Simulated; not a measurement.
# LuTe: a single-point run

The task is a single-point run on LuTe. The structure is shown as the input types it.

Program: an electronic-structure code. Level of theory: DFT, LDA, all-electron LAPW, scalar-relativistic. These are calculated values, not measurements.

## (1) Starting point

Symmetry: Fm-3m, No. 225, cubic system. Conventional cell: a = 11.364 Å, b = 11.364 Å, c = 11.364 Å, α = 90.00°, β = 90.00°, γ = 90.00°.

As a file:

```cif
data_structure
_symmetry_space_group_name_H-M 'Fm-3m'
_symmetry_Int_Tables_number 225
_cell_length_a 11.3645
_cell_length_b 11.3645
_cell_length_c 11.3645
_cell_angle_alpha 90.000
_cell_angle_beta 90.000
_cell_angle_gamma 90.000
_cell_volume 1467.73
loop_
_atom_site_label
_atom_site_type_symbol
_atom_site_symmetry_multiplicity
_atom_site_Wyckoff_symbol
_atom_site_fract_x
_atom_site_fract_y
_atom_site_fract_z
_atom_site_occupancy
Lu1 Lu 4 a 0.00000 0.00000 0.00000 1
Te1 Te 4 b 0.50000 0.00000 0.00000 1
```

## (2) The calculation

File input.yaml:

```yaml
crystal:
  lattice:
    - [0.0, 5.68223367, 5.68223367]
    - [5.68223367, 0.0, 5.68223367]
    - [5.68223367, 5.68223367, 0.0]
  atoms:
    - { symbol: Lu, position: [0.0, 0.0, 0.0] }
    - { symbol: Te, position: [0.5, 0.5, 0.5] }
kpoints:
  mp_grid: { grid: [12, 12, 12] }
  band_path:
    path:
      - [0.0, 0.0, 0.0]
      - [0.5, 0.0, 0.5]
      - [0.625, 0.25, 0.625]
      - [0.375, 0.375, 0.75]
      - [0.0, 0.0, 0.0]
      - [0.5, 0.5, 0.5]
      - [0.5, 0.25, 0.75]
      - [0.5, 0.0, 0.5]
    npoints: 5
scf:
  occupations: { method: fermi_dirac, width: 0.08 }
  max_iter: 60
hamiltonian:
  xc: lda
  pseudopotentials: { kind: all_electron, lapw: { basis_error: 0.001 } }
output:
  forces: true
  stress: true
  eigenvalues: true
```

Started as:

```console
> dft run input.yaml --threads 1 --pin off --max-ram 2048MiB --backend cpu --events-out ev --progress --plain --runs-dir out
```

Q: Will this input give a usable result? If not, why, and what should change?

The program finished normally. That alone doesn't make the input a sound one.

Lengths in bohr were typed where ångström are read, so every distance is 1.89 times too long and the bonds are broken. The shortest distance in the input is 5.68 Å, between atoms 1 (Lu) and 2 (Te).

Fix: convert the lengths to the unit that the input reads.

Time and hardware: of two timed runs behind this (inputs of 2 atoms), the shorter needed 22 s of wall time and the longer 25 s, on one thread of Arm Neoverse V2. The hosts were shared, and the program was a development build.
